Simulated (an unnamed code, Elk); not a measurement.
Bi2Te3 by two all-electron programs

```
Bi Te
1.0
     2.19300    1.26613   10.16567
    -2.19300    1.26613   10.16567
     0.00000   -2.53226   10.16567
Bi Te
2 3
Direct
  0.40000 0.40000 0.40000
  0.60000 0.60000 0.60000
  0.00000 0.00000 0.00000
  0.20950 0.20950 0.20950
  0.79050 0.79050 0.79050
```

Atoms are numbered in the order listed.

The cell is COD entry 9011962, as deposited and not checked against the literature; nothing was relaxed.

No spin–orbit coupling, which matters for the heavy atoms here.

Levels of theory: DFT, PBE, all-electron LAPW, scalar-relativistic (unnamed code); DFT, PBE, all-electron APW+lo, Dirac cores, scalar-relativistic bands (Elk 11.2.3 with local patches).

For LAPW: a Γ-centred 7×7×7 k mesh, Fermi–Dirac smearing of 0.08 eV, basis error target 1 meV/atom, no spin polarisation. Elk uses a Γ-centred 7×7×7 k mesh, Fermi–Dirac smearing of 0.0272 eV, R·Kmax = 8 on the mean sphere radius, lmax = 10.

Levels are in eV from the valence-band top of each run, named by the unnamed code's filling and matched by band index.

```csv
quantity,unnamed code,Elk,difference
band gap (eV),0.291,0.281,-0.010
"third level below zero at S0 (0.339, -0.339, 0.000)",-1.625,-1.632,-0.007
"highest filled level at S0 (0.339, -0.339, 0.000)",-0.654,-0.661,-0.007
"lowest empty level at S0 (0.339, -0.339, 0.000)",1.079,1.073,-0.006
"third empty level at S0 (0.339, -0.339, 0.000)",2.054,2.051,-0.003
"third level below zero at L (0.500, 0.000, 0.000)",-2.417,-2.423,-0.006
"highest filled level at L (0.500, 0.000, 0.000)",-0.509,-0.514,-0.005
"lowest empty level at L (0.500, 0.000, 0.000)",0.576,0.566,-0.010
"third empty level at L (0.500, 0.000, 0.000)",2.747,2.743,-0.004
"third level below zero at H0 (0.500, -0.177, 0.177)",-1.951,-1.958,-0.007
"highest filled level at H0 (0.500, -0.177, 0.177)",-0.779,-0.786,-0.007
"lowest empty level at H0 (0.500, -0.177, 0.177)",1.199,1.193,-0.006
"third empty level at H0 (0.500, -0.177, 0.177)",2.523,2.517,-0.006
Vzz at Bi1 (10²¹ V/m²; the unnamed code by crystal-made datasets),2.329,2.905,+0.576
Vzz at Te3 (10²¹ V/m²; the unnamed code by crystal-made datasets),9.847,9.409,-0.438
Vzz at Te4 (10²¹ V/m²; the unnamed code by crystal-made datasets),0.913,0.930,+0.017
```

(1) How closely do the listed levels (all under 8 eV) agree, and where least?

Answers

(1) On average within 6 meV; the largest difference is 10 meV, for the lowest empty level at L (0.500, 0.000, 0.000). Mesh, smearing or basis can differ between the runs, so the differences give a measure of numerical error and don't rank the programs.

Wall time of the runs with 5 atoms in the input: unnamed code (2 runs), 30 to 98 s each on 2 threads of AMD EPYC 7B13 (Zen 3). The times give a sense of scale. The hosts were shared, and the unnamed code was a development build.
